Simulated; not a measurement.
The calculation used DFT PBE, scalar-relativistic, plane waves, PAW. Settings: cutoff 420 eV, Γ-centred meshes spaced at most about 0.3 Å⁻¹ (2π included), Gaussian smearing. No spin polarisation.

All energies are static (0 K, no zero-point motion).

Compare these two cells of SnS2, each relaxed at this level.

A.

```
Sn S
1.0
     1.85143    1.06892    7.03170
    -1.85143    1.06892    7.03170
     0.00000   -2.13785    7.03170
Sn S
1 2
Direct
  0.00000 0.00000 0.00000
  0.26329 0.26329 0.26329
  0.73671 0.73671 0.73671
```

B.

```
Sn S
1.0
     3.70245    0.00000    0.00000
    -1.85123    3.20642    0.00000
     0.00000    0.00000    6.95676
Sn S
1 2
Direct
  0.00000 0.00000 0.00000
  0.33333 0.66667 0.21246
  0.66667 0.33333 0.78754
```

Problem. Which is lower in energy, and by how much?

Solution. They are level within the accuracy (under 1 meV/atom apart). A has the cadmium chloride type, space group R-3m (No. 166), 27.8 Å³/atom and a gap of 1.47 eV on its mesh; B has the cadmium iodide type, space group P-3m1 (No. 164), 27.5 Å³/atom and a gap of 1.54 eV. In A, Sn is surrounded by 6 S at 2.60 Å; around S lie 3 Sn at 2.60 Å. In B, around Sn lie 6 S at 2.60 Å; S has 3 Sn at 2.60 Å. Origin: A, invented; B, reached from a measured cell (COD), among other starts. Shaken at random and relaxed again, A came back. Shaken at random and relaxed again, B came back. Checks on B: no imaginary mode on a 2×2×1 q mesh.

No dispersion correction is applied, so the spacing and binding between layers, chains or molecules are poorly described (R-3m, P-3m1), and this can change margins and order among such cells. Kohn–Sham gaps at this level usually fall short of measured ones.
